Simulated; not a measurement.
# TiPbO3: strain and displacement

```
CELL_PARAMETERS angstrom
3.89920 0.00000 0.00000
0.00000 3.89920 0.00000
0.00000 0.00000 4.14990
ATOMIC_POSITIONS crystal
Ti 0.50000 0.50000 0.53820
Pb 0.00000 0.00000 0.00000
O 0.50000 0.50000 0.11300
O 0.50000 0.00000 0.61500
O 0.00000 0.50000 0.61500
```

Atoms are numbered in the order listed.

Structure: COD 2107521, as refined from experiment and not relaxed.

Spin–orbit coupling is left out, though it moves levels of the heavy atoms by tenths of an eV or more.

These are results of an electronic-structure code, DFT, PBEsol, all-electron LAPW, scalar-relativistic, not measurements.

Sampling and basis: a Γ-centred 9×9×8 k mesh, Fermi–Dirac smearing of 0.03 eV, basis error target 0.5 meV/atom, no spin polarisation.

The unchanged cell is at -1.01 GPa.

x, y and z are the Cartesian axes of the cell as listed; fractional coordinates follow a strain, and an engineering shear is twice the off-diagonal strain component.

Task: One change gave: energy change +1 meV/atom; stress change (xx, yy, zz, yz, xz, xy) 0.02, 0.02, 0.02, -0.84, -0.84, -0.98 GPa, compression positive; change of the force on Pb2 (-0.031, -0.031, 0.002) eV/Å; gap on the k mesh 1.83 → 1.82 eV. Which change was it?
A. equal xy, yz and zx engineering shear strains of -2 %
B. equal xy, yz and zx engineering shear strains of -1 %
C. equal xy, yz and zx engineering shear strains of -3 %
D. equal xy, yz and zx engineering shear strains of +3 %
E. equal xy, yz and zx engineering shear strains of +1 %
F. equal xy, yz and zx engineering shear strains of +2 %

Result: E. For equal xy, yz and zx engineering shear strains of -3 %: energy change +10 meV/atom; stress change (xx, yy, zz, yz, xz, xy) 0.22, 0.22, 0.19, 2.55, 2.55, 2.99 GPa, compression positive; change of the force on Pb2 (0.095, 0.095, 0.019) eV/Å; gap on the k mesh 1.83 → 1.77 eV. For equal xy, yz and zx engineering shear strains of -1 %: energy change +1 meV/atom; stress change (xx, yy, zz, yz, xz, xy) 0.02, 0.02, 0.02, 0.85, 0.85, 0.99 GPa, compression positive; change of the force on Pb2 (0.031, 0.031, 0.002) eV/Å; gap on the k mesh 1.83 → 1.82 eV. For equal xy, yz and zx engineering shear strains of +2 %: energy change +4 meV/atom; stress change (xx, yy, zz, yz, xz, xy) 0.10, 0.10, 0.08, -1.68, -1.68, -1.96 GPa, compression positive; change of the force on Pb2 (-0.063, -0.063, 0.008) eV/Å; gap on the k mesh 1.83 → 1.81 eV. For equal xy, yz and zx engineering shear strains of -2 %: energy change +4 meV/atom; stress change (xx, yy, zz, yz, xz, xy) 0.10, 0.10, 0.08, 1.70, 1.70, 1.99 GPa, compression positive; change of the force on Pb2 (0.063, 0.063, 0.008) eV/Å; gap on the k mesh 1.83 → 1.80 eV. For equal xy, yz and zx engineering shear strains of +3 %: energy change +9 meV/atom; stress change (xx, yy, zz, yz, xz, xy) 0.21, 0.21, 0.19, -2.51, -2.51, -2.94 GPa, compression positive; change of the force on Pb2 (-0.094, -0.094, 0.018) eV/Å; gap on the k mesh 1.83 → 1.78 eV.

Timing: 7 timed runs behind this (inputs of 5 atoms) needed 5.5 to 11 min of wall time each (median 7.2 min), on 2 threads of Arm Neoverse V2 or Intel Xeon Platinum 8488C (Sapphire Rapids). Launch command: `dft run input.yaml --threads 2 --pin off --max-ram 8192MiB --backend cpu --events-out ev --progress --plain --runs-dir out`. The hosts were shared, and the program was a development build.
